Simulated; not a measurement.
What does this script print? It uses the program's Python interface.

The script, `convert.py`:
```python
"""Write the input file for GdZnPd without running it."""

from dataclasses import dataclass

import dft as az
import numpy as np


@dataclass
class RunConfig:
    occupations: str = "fermi_dirac"
    sigma: float = 0.1
    vdw: str = "d3bj"
    mesh: tuple[int, ...] = (7, 5, 5)
    n_empty: int = 6


settings = RunConfig()


def main() -> None:
    vectors = np.array([
        [3.880899, 0.0, 0.0],
        [0.0, 6.312272, 3.655605],
        [0.0, -6.312272, 3.655605],
    ])
    cell = (
        az.Lattice.of(vectors)
        .atom("Gd", (0.5, 0.594429, 0.594429))
        .atom("Gd", (0.5, 0.000853, 0.405085))
        .atom("Gd", (0.5, 0.405085, 0.000853))
        .atom("Zn", (0.0, 0.248629, 0.248629))
        .atom("Zn", (0.0, 0.000237, 0.751859))
        .atom("Zn", (0.0, 0.751859, 0.000237))
        .atom("Pd", (0.0, 0.666586, 0.333011))
        .atom("Pd", (0.0, 0.333011, 0.666586))
        .atom("Pd", (0.5, 0.99921, 0.99921))
        .moments(Gd=7)
    )

    calc = (
        cell.calculation()
        .occupations(settings.occupations, width=settings.sigma)
        .functional(az.Functional.PBESOL, dispersion=settings.vdw)
        .kpoints(*settings.mesh, center="gamma")
        .scf(extra_bands=settings.n_empty)
        .spin(az.SpinTreatment.COLLINEAR)
        .phonons("dfpt", mesh=2)
    )
    print(calc.to_yaml())


if __name__ == "__main__":
    main()
```

```console
$ python convert.py
crystal:
  lattice:
    - [3.880899, 0.0, 0.0]
    - [0.0, 6.312272, 3.655605]
    - [0.0, -6.312272, 3.655605]
  atoms:
    - { symbol: Gd, position: [0.5, 0.594429, 0.594429] }
    - { symbol: Gd, position: [0.5, 0.000853, 0.405085] }
    - { symbol: Gd, position: [0.5, 0.405085, 0.000853] }
    - { symbol: Zn, position: [0.0, 0.248629, 0.248629] }
    - { symbol: Zn, position: [0.0, 0.000237, 0.751859] }
    - { symbol: Zn, position: [0.0, 0.751859, 0.000237] }
    - { symbol: Pd, position: [0.0, 0.666586, 0.333011] }
    - { symbol: Pd, position: [0.0, 0.333011, 0.666586] }
    - { symbol: Pd, position: [0.5, 0.99921, 0.99921] }
kpoints:
  mp_grid:
    grid: [7, 5, 5]
    shift: [0.0, 0.0, 0.0]
hamiltonian:
  xc: pbesol
  dispersion: d3bj
magnetization:
  spin_polarized: true
  per_species:
    Gd: 7.0
scf:
  n_extra_bands: 6
  occupations:
    method: fermi_dirac
    width: 0.1
phonons:
  method: dfpt
  qmesh: [2, 2, 2]
```

The input is only written out: it wasn't run, and its settings aren't tested. The structure comes from a database and needn't be a stable phase.

Time and hardware: the run behind this (9 atoms in its input) needed 0.3 s of wall time on one thread of Arm Neoverse V2. The host was shared, so the time is rough. The program was a development build.
